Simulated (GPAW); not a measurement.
Runs of GPAW 26.7.0 on AlRu. It takes space group Pm-3m (No. 221, cubic). Conventional cell: a = 2.992 Å, b = 2.992 Å, c = 2.992 Å, α = 90.00°, β = 90.00°, γ = 90.00°. Ru (site symmetry m-3m) has 8 Al at 2.59 Å as nearest neighbours. Al (site symmetry m-3m) has 8 Ru at 2.59 Å as nearest neighbours. 

```csv
level,gap on the mesh (eV),pressure (GPa),relaxed volume (Å³/atom)
PBEsol+D4,none,0.1,13.03
PBEsol+D3(BJ)+ATM,none,0.2,12.94
PBEsol+D3(BJ),none,0.0,(a)
PBEsol+D3,none,0.2,12.91
PBEsol,none,0.0,(b)
```

Alike in all rows: task relaxation of cell and atoms; potentials or basis PAW data sets generated in the run's folder for this functional, pw; no spin polarisation; cell relaxed; k mesh 9 × 9 × 9; cutoff (eV) 600; smearing fermi-dirac 0.05 eV.

Q: Estimate the missing entries.

A: (a) 12.87; (b) 13.22.

Caveats: the real-space grid changes only in steps as the cell moves; pairwise dispersion overbinds metals, which lowers pressure and volume (some runs).

A k mesh can miss the band edges, and the runs leave out spin-orbit coupling on Ru.

A gap of «none» marks a metal or a gap under the smearing width.

Run times: 5 timed runs behind this (inputs of 2 atoms) needed 29 to 36 s of wall time each (median 31 s), on one thread of Intel Xeon Platinum 8488C (Sapphire Rapids). Of these: PBEsol cell relaxation, 29 s; PBEsol+D3(BJ) cell relaxation, 36 s. This isn't a like-for-like benchmark. The hosts were shared with other jobs, which can slow a run.
